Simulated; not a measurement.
# Bands of ZrO

```yaml
crystal:
  lattice:
    - [0.00000, 2.31000, 2.31000]
    - [2.31000, 0.00000, 2.31000]
    - [2.31000, 2.31000, 0.00000]
  atoms:
    - { symbol: Zr, position: [0.00000, 0.00000, 0.00000] }
    - { symbol: O, position: [0.50000, 0.50000, 0.50000] }
```

Atoms are numbered in the order listed.

The geometry is COD entry 9008779, unchecked; take it as a test cell.

Level of theory: DFT, PBE, all-electron LAPW, Dirac equation with spin-orbit coupling.

Sampling and basis: a Γ-centred 10×10×10 k mesh, Fermi–Dirac smearing of 0.02 eV, basis error target 0.5 meV/atom, no spin polarisation.

Points in fractions of the reciprocal vectors of this cell: Γ (0, 0, 0), X (0.5, 0, 0.5), U (0.625, 0.25, 0.625), K (0.375, 0.375, 0.75), L (0.5, 0.5, 0.5), W (0.5, 0.25, 0.75). The path joins them by straight lines in the order Γ–X–U–K–Γ–L–W–X; legs that retrace an earlier one aren't tabulated. Energies are in eV from the Fermi level.

(1) List the levels at K between -20 and 1 eV.

(2) List the levels at U between -20 and 1 eV.

(3) List the levels at W between -20 and 1 eV.

(4) What is the band gap?

## Answers

(1) -7.56 (×2), -7.04 (×2), -6.94 (×2), -1.96 (×2).

(2) -7.56 (×2), -7.04 (×2), -6.94 (×2), -1.96 (×2).

(3) -7.68 (×2), -7.01 (×2), -6.90 (×2), -0.50 (×2), -0.46 (×2).

(4) none: bands cross the Fermi level, a metal.

The run behind this (2 atoms in its input) needed 1.8 min on one thread of Arm Neoverse V2, with a peak memory of 0.54 GiB. Command: `dft run input.yaml --threads 1 --pin off --max-ram 2048MiB --backend cpu --events-out ev --progress --plain --runs-dir out`. The host was shared, and the program was a development build.
